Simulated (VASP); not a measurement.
Crystal: SrHfO3.

```
Sr Hf O
1.0
     4.14121    0.00000    0.00000
     0.00000    4.14121    0.00000
     0.00000    0.00000    4.14121
Sr Hf O
1 1 3
Direct
  0.50000 0.50000 0.50000
  0.00000 0.00000 0.00000
  0.00000 0.50000 0.00000
  0.00000 0.00000 0.50000
  0.50000 0.00000 0.00000
```

The cell comes from a database or a generator and needn't be the stable form of this composition.

| Quantity | Value |
| --- | --- |
| Program | VASP 6.6.1 |
| Task | relaxation of cell and atoms |
| Functional | LDA |
| Potentials or basis | VASP PAW LDA potentials, release 64 (Sr_sv, Hf_pv, O) |
| Cutoff | 600 eV |
| k mesh | 6 × 6 × 6 |
| Occupations | gaussian, width 0.02 eV |
| Spin | no spin polarisation |

At the start: pressure -9.8 GPa; volume 14.20 Å³/atom.

Question: How do energy, volume and symmetry change on relaxing?

Answer: Over 4 steps the energy falls by 26.4 meV/atom and the volume is 13.38 Å³/atom (-5.8 %); space group Pm-3m (No. 221, to 0.05 Å).

The path:
```csv
step,energy change (eV),largest force (eV/Å),pressure (GPa),volume (Å³)
1,0.0000,0.0000,-9.81,71.02
2,0.0692,0.0000,15.28,62.45
3,-0.1318,0.0000,-0.17,67.00
4,-0.1318,0.0000,0.05,66.92
```

Final structure:
```
Sr Hf O
1.0
     4.05992    0.00000    0.00000
     0.00000    4.05992    0.00000
     0.00000    0.00000    4.05992
Sr Hf O
1 1 3
Direct
  0.50000 0.50000 0.50000
  0.00000 0.00000 0.00000
  0.00000 0.50000 0.00000
  0.00000 0.00000 0.50000
  0.50000 0.00000 0.00000
```

Timing: the LDA cell relaxation behind this (5 atoms in its input) took 1.7 min (wall time) on one MPI rank of AMD EPYC 7R13 (Zen 3). Command: `mpirun -np 1 vasp_std > vasp.out`. The host was shared, so the time is rough.
